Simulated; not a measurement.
# La2O3 (P-3m1): further runs

The runs below take La2O3 through band structure, with PBEsol.

Everything below comes from runs of the program. Logs are shortened: lines on timing, memory, paths and dates and some standing lists are left out, and cuts for length are marked.

**1. Starting point**

The structure is trigonal, space group P-3m1 (No. 164). The conventional cell has a = 3.931 Å, b = 3.931 Å, c = 6.112 Å, α = 90.00°, β = 90.00°, γ = 120.00°. La (site symmetry 3m) is surrounded by 4 O at 2.36 to 2.44 Å. O (site symmetry -3m) is surrounded by 6 La at 2.72 Å. O (site symmetry 3m) is surrounded by 4 La at 2.36 to 2.44 Å.

The cell is a database's computed one.

**2. Band structure, PBEsol**

Input file input.yaml:

```yaml
crystal:
  lattice:
    - [3.930777878, 0.0, 0.0]
    - [-1.965388939, 3.404153499, 0.0]
    - [0.0, 0.0, 6.11195352]
  atoms:
    - { symbol: La, position: [0.3333333333, 0.6666666667, 0.24623568] }
    - { symbol: La, position: [0.6666666667, 0.3333333333, 0.75376432] }
    - { symbol: O, position: [0.0, 0.0, 0.0] }
    - { symbol: O, position: [0.3333333333, 0.6666666667, 0.64589065] }
    - { symbol: O, position: [0.6666666667, 0.3333333333, 0.35410935] }
hamiltonian:
  xc: pbesol
  pseudopotentials: { kind: paw }
kpoints:
  mp_grid: { grid: [8, 8, 5] }
  band_path:
    path:
      - [[0.0, 0.0, 0.0], [0.5, 0.0, 0.0], [0.3333333333, 0.3333333333, 0.0], [0.0, 0.0, 0.0], [0.0, 0.0, 0.5], [0.5, 0.0, 0.5], [0.3333333333, 0.3333333333, 0.5], [0.0, 0.0, 0.5]]
      - [[0.5, 0.0, 0.5], [0.5, 0.0, 0.0]]
      - [[0.3333333333, 0.3333333333, 0.0], [0.3333333333, 0.3333333333, 0.5]]
    npoints: 14
scf:
  occupations: { method: fermi_dirac, width: 0.05 }
  n_extra_bands: 12
output:
  forces: true
  stress: true
  eigenvalues: true
  fatbands: true
```

Potentials or basis: built-in PAW.

The run is started by

```sh
> dft run input.yaml --threads 2 --pin off --max-ram 5632MiB --backend cpu --events-out ev --progress --plain --runs-dir out
```

The program printed:

```text
Warning: RAYON_NUM_THREADS=2 ignored (pool sized by the plan → 2); use --threads N
La: projections on atomic orbitals take those of the free atom [Kr 4d10] 4f0 5s2 5p6 5d1 6s2, of charge +0.00 (hamiltonian.pseudopotentials.projection_atoms); the dataset's partial waves leave at most 1.9e-5 of an orbital's norm unspanned inside its sphere
scf.n_extra_bands = 12 over 20 filled bands (N_el = 40.0): the run solves 32 bands
Engine: dft, aarch64-unknown-linux-gnu
Pseudopotentials: kind: paw
Pseudopotential: La, paw, valence charge 11, recommended cutoff 420 eV (normal), La.paw
Pseudopotential: O, paw, valence charge 6, recommended cutoff 420 eV (normal), O.paw
Functional definition: PBEsol
  exchange = pbesol_x
  correlation = pbesol_c
Crystal: 5 atoms, lattice volume = 81.784 Å³
Basis set: ecut = 420 eV, 1641 PW (Γ), exchange–correlation on 54×54×90 points (8 copies of the dense FFT grid, shifted against one another)
Bands: 32, of which v1, the nominal top of the filled ones, is band 20 counted from 1 (19 counted from 0)
Symmetry: 12 space group operations
Space group: P-3m1 (ITA 164), of the structure as read, at distance tolerance 4.3e-5 Å
k-points: 40 of 320
Non-local potential: La, projectors of the file, l = 0: 3, l = 1: 2, l = 2: 2, l = 3: 3
Non-local potential: O, projectors of the file, l = 0: 2, l = 1: 2, l = 2: 1
PAW form: soft (Blöchl's): semilocal exchange-correlation on the pseudo side does not see the compensation charge
PAW frozen core: La, regenerated for the run's functional, and the local potential with it (the file was generated under x = pbe(κ = 0.804, μ = 0.2195149727645171), c = pbe(β = 0.06672455060314922))
PAW frozen core: O, regenerated for the run's functional, and the local potential with it (the file was generated under x = pbe(κ = 0.804, μ = 0.2195149727645171), c = pbe(β = 0.06672455060314922))
PAW one-centre angular grid: La, 590 points (default); XC on 64 Gauss nodes
PAW one-centre angular grid: O, 110 points (default); XC on 64 Gauss nodes
Initial density: superposition of atomic densities (neutral atoms: chi_scale 0, normalization atom), corrected by the library's trained network
Initial wavefunctions: pseudopotential atomic-orbital guess
Functional: x = pbesol(κ = 0.804, μ = 0.12345679012345678), c = pbesol(β = 0.046)
SCF iter   1: F=—  HF=-14014.743811 eV  |F-HF|=—  |Δ(HF+E_count)|=         —  Δρ=1.54e-2  dr2=1.77e-1  ethr=1.77e-3  ⟨swp⟩=4.6  Hψ=5138  notcnv=0
preconditioner: auto → Resta (q_TF=auto, 2.422 Å⁻¹)  ε∞=4.8  [insulator: Δε(μ)=3.644 eV  Ē_g=12.717 eV  σ=0.050 eV  W_gap=1.00  n_scr=22 (ndim 8)  ℏωp=24.6 eV  f_vac=0.023  D(μ)=0.00/eV (n_scr^D=0)  ε∞_Penn≈4.8]
SCF iter   2: F=—  HF=-14014.711860 eV  |F-HF|=—  |Δ(HF+E_count)|=   3.20e-2  Δρ=6.07e-3  dr2=2.32e-2  ethr=4.42e-4  ⟨swp⟩=2.7  Hψ=2396  notcnv=0  defer=286
SCF iter   3: F=—  HF=-14014.707193 eV  |F-HF|=—  |Δ(HF+E_count)|=   4.67e-3  Δρ=1.32e-3  dr2=1.22e-3  ethr=5.80e-5  ⟨swp⟩=2.0  Hψ=1568  notcnv=0  defer=286
SCF iter   4: F=—  HF=-14014.707569 eV  |F-HF|=—  |Δ(HF+E_count)|=   3.76e-4  Δρ=9.23e-4  dr2=6.76e-4  ethr=3.06e-6  ⟨swp⟩=2.0  Hψ=1933  notcnv=0  defer=286
SCF iter   5: F=—  HF=-14014.707462 eV  |F-HF|=—  |Δ(HF+E_count)|=   1.07e-4  Δρ=1.59e-4  dr2=2.08e-5  ethr=1.69e-6  ⟨swp⟩=2.0  Hψ=1352  notcnv=0  defer=286
SCF iter   6: F=—  HF=-14014.707482 eV  |F-HF|=—  |Δ(HF+E_count)|=   2.03e-5  Δρ=4.64e-5  dr2=1.71e-6  ethr=5.21e-8  ⟨swp⟩=2.1  Hψ=1901  notcnv=0  defer=251
SCF iter   7: F=—  HF=-14014.707484 eV  |F-HF|=—  |Δ(HF+E_count)|=   1.45e-6  Δρ=9.96e-6  dr2=1.36e-7  ethr=4.28e-9  ⟨swp⟩=2.0  Hψ=1471  notcnv=0  defer=251
SCF iter   8: F=-14014.707484 eV  HF=-14014.707484 eV  |F-HF|=8.87e-9  |Δ(HF+E_count)|=   1.81e-7  Δρ=2.77e-6  dr2=1.10e-8  ethr=2.50e-10  ⟨swp⟩=9.2  Hψ=6512  notcnv=0
SCF 1 converged in 8 iterations: F = -14014.707484 eV  dr2 = 1.10e-8
NSCF: frozen V_eff on 129 k-points
SCF converged after 8 iterations
Free energy (F): -14014.707484 eV
Harris-Foulkes:  -14014.707484 eV  (|F-HF|=8.87e-9)
Internal energy: -14014.707484 eV  (E = F + TS)
E sigma→0 (E₀):  -14014.707484 eV
Fermi energy:    11.451700 eV
--- Per-component energies (eV) ---
  E_band       = -11.837234
  E_kinetic    = 909.409508
  E_local      = -1530.013566  (includes V_loc(G=0)·N_el)
  E_nonlocal   = 340.588074
  E_hartree    = 542.283241
  E_xc         = -497.783020
  E_vxc        = -578.232938  (∫ρ·V_xc dr)
  E_paw        = -11115.201314  (= ΣΔE_a)
  E_vpaw       = -238.162741  (= ΣTr[D̂ρ^β])
  E_aug_tail   = 0.007159  (compensation charges beyond the density's cutoff)
  E_ewald      = -2664.442448
  E_core_change = 0.444883  (= ΣΔE_core)
  E_smearing   = -0.000000  (= −TS)
  E_closure    = 0.000000  (closes the sum)
  Σ components = -14014.707484   (vs F -14014.707484, Δ=0.00e0)
--- Forces (eV/Å), atoms counted from 1 ---
  atom   1  La     0.00000000     0.00000000     0.09315360
  atom   2  La    -0.00000000    -0.00000000    -0.09315360
  atom   3  O      0.00000000    -0.00000000     0.00000000
  atom   4  O      0.00000000    -0.00000000    -0.00648231
  atom   5  O      0.00000000     0.00000000     0.00648231
  max |Σ_I F_I| component: 7.43e-17 eV/Å
--- Stress (GPa, compression-positive) ---
       -3.133823      -0.000000      -0.000000
       -0.000000      -3.133823      -0.000000
       -0.000000      -0.000000      -2.777011
  P = ⅓ Tr σ = -3.0149 GPa (-30.149 kbar)
--- Band table (eV; the first three rows and the last of 40) ---
  k-point 0: bands = ["-20.2155", "-19.9670", "-7.3275", "-6.0491", "-5.6150", "-3.6710", "-3.6710", "-3.4305", "-3.4305", "-3.3238", "-2.5690", "7.1356", "7.1356", "7.3304", "7.3304", "7.4520", "7.8448", "9.1528", "9.1528", "9.4213", "13.7339", "14.0757", "14.0757", "14.6067", "14.8593", "14.8593", "14.8706", "15.0455", "15.1152", "15.1152", "15.1177", "15.1428"]
  k-point 1: bands = ["-20.1929", "-19.9913", "-7.2667", "-6.0485", "-5.7267", "-3.6508", "-3.6508", "-3.4514", "-3.4514", "-3.2468", "-2.5741", "6.9661", "6.9661", "7.1723", "7.4914", "7.4914", "8.1366", "9.1839", "9.1839", "9.2098", "13.8483", "14.1258", "14.1258", "14.7119", "14.7535", "14.8616", "14.8616", "15.0827", "15.0827", "15.1200", "15.1404", "15.2036"]
  k-point 2: bands = ["-20.1341", "-20.0529", "-7.1488", "-6.0858", "-5.8788", "-3.6031", "-3.6031", "-3.5003", "-3.5003", "-3.1305", "-2.5845", "6.8212", "6.8212", "6.9447", "7.6167", "7.6167", "8.4381", "8.8260", "9.2409", "9.2409", "14.0837", "14.2013", "14.2013", "14.5143", "14.8743", "14.8743", "15.0040", "15.0183", "15.0183", "15.1261", "15.1344", "15.1788"]
  k-point 39: bands = ["-19.9487", "-19.9371", "-7.7394", "-7.6461", "-6.0714", "-4.2116", "-3.7746", "-3.6923", "-3.2790", "-2.1880", "-2.0195", "7.0324", "7.4351", "7.8368", "8.0682", "8.2990", "8.8998", "9.0226", "9.3546", "9.3828", "13.7069", "14.2079", "14.4616", "14.5049", "14.7269", "14.8633", "14.8808", "14.8876", "14.9138", "14.9846", "15.0857", "15.1317"]
```

It took 11 s on 2 threads of Arm Neoverse V1, shared host; peak memory 0.42 GiB.

What came out:

* Free energy: -14014.7075 eV
* Pressure: -3.0 GPa
* Largest force: 0.093 eV/Å
* Band gap on the k mesh: 3.81 eV, indirect (least direct gap 3.96 eV)
* Band gap along the path: 3.77 eV, indirect (least direct gap 3.87 eV)

Forces on the atoms (eV/Å):
```
La   0.000  0.000  0.093
La   0.000  0.000 -0.093
O    0.000  0.000  0.000
O    0.000  0.000 -0.006
O    0.000  0.000  0.006
```

Levels at the corners of the path, in eV from the valence-band top:
```
point  band 18  band 19  band 20  band 21  band 22  band 23
    Γ    -0.39    -0.39    -0.12     4.19     4.53     4.53
    M    -0.65    -0.42    -0.30     3.78     4.64     5.11
    K    -0.84    -0.81    -0.10     3.77     4.68     4.68
    Γ    -0.39    -0.39    -0.12     4.19     4.53     4.53
    A    -0.82    -0.29    -0.29     4.62     4.67     4.67
    L    -0.73    -0.37     0.00     4.34     4.55     5.00
    H    -0.28    -0.28    -0.22     4.17     4.79     4.87
    A    -0.82    -0.29    -0.29     4.62     4.67     4.67
    L    -0.73    -0.37     0.00     4.34     4.55     5.00
    M    -0.65    -0.42    -0.30     3.78     4.64     5.11
    K    -0.84    -0.81    -0.10     3.77     4.68     4.68
    H    -0.28    -0.28    -0.22     4.17     4.79     4.87
```

Caveat: the pressure holds a Pulay correction of +0.5 GPa for the finite cutoff; spin-orbit coupling is left out, which moves the levels of the heavy elements; the PAW data sets come from PBE, with cores solved anew for the run's functional, which leaves a small shift of forces and pressure.

**3. Band structure, PBEsol, spin-orbit coupling, no magnetisation**

Edit input.yaml of step 2 so:

```diff
@@ -13,3 +13,6 @@
   xc: pbesol
-  pseudopotentials: { kind: paw }
+  pseudopotentials: { kind: paw_fr }
+magnetization:
+  noncollinear: true
+  spin_orbit: true
 kpoints:
@@ -29,2 +32,2 @@
   eigenvalues: true
-  fatbands: true
+  fatbands: false
```

Potentials or basis: built-in PAW.

The run is started by

```sh
> dft run input.yaml --threads 2 --pin off --max-ram 5632MiB --backend cpu --events-out ev --progress --plain --runs-dir out
```

It took 90 s on 2 threads of Arm Neoverse V1, shared host; peak memory 0.81 GiB.

Results (log left out):

```yaml
Free_energy: -14025.1353 eV
Pressure: -3.0 GPa
Largest_force: 0.095 eV/Å
Band_gap_on_the_k_mesh: 3.79 eV, indirect (least direct gap 3.95 eV)
Band_gap_along_the_path: 3.75 eV, indirect (least direct gap 3.85 eV)
```

Forces on the atoms (eV/Å):
```
La   0.000  0.000  0.095
La   0.000  0.000 -0.095
O    0.000  0.000  0.000
O    0.000  0.000 -0.005
O    0.000  0.000  0.005
```

Stress tensor (GPa, compression positive):
```
-3.16  0.00  0.00
 0.00 -3.16  0.00
 0.00  0.00 -2.79
```

Levels at the corners of the path, in eV from the valence-band top:
```tsv
point	band 36	band 37	band 38	band 39	band 40	band 41	band 42	band 43	band 44	band 45
Γ	-0.45	-0.38	-0.38	-0.14	-0.14	4.18	4.18	4.51	4.51	4.53
M	-0.64	-0.43	-0.43	-0.29	-0.29	3.76	3.76	4.63	4.63	5.07
K	-0.86	-0.83	-0.83	-0.10	-0.10	3.75	3.75	4.67	4.67	4.68
Γ	-0.45	-0.38	-0.38	-0.14	-0.14	4.18	4.18	4.51	4.51	4.53
A	-0.84	-0.36	-0.36	-0.26	-0.26	4.61	4.61	4.66	4.66	4.66
L	-0.75	-0.38	-0.38	0.00	0.00	4.33	4.33	4.53	4.53	4.98
H	-0.30	-0.30	-0.30	-0.18	-0.18	4.15	4.15	4.77	4.77	4.85
A	-0.84	-0.36	-0.36	-0.26	-0.26	4.61	4.61	4.66	4.66	4.66
L	-0.75	-0.38	-0.38	0.00	0.00	4.33	4.33	4.53	4.53	4.98
M	-0.64	-0.43	-0.43	-0.29	-0.29	3.76	3.76	4.63	4.63	5.07
K	-0.86	-0.83	-0.83	-0.10	-0.10	3.75	3.75	4.67	4.67	4.68
H	-0.30	-0.30	-0.30	-0.18	-0.18	4.15	4.15	4.77	4.77	4.85
```

Caveat: the pressure holds a Pulay correction of +0.5 GPa for the finite cutoff; the PAW data sets come from PBE, with cores solved anew for the run's functional, which leaves a small shift of forces and pressure. Expect the measured gap to be larger: semilocal functionals such as PBEsol lack the derivative discontinuity.
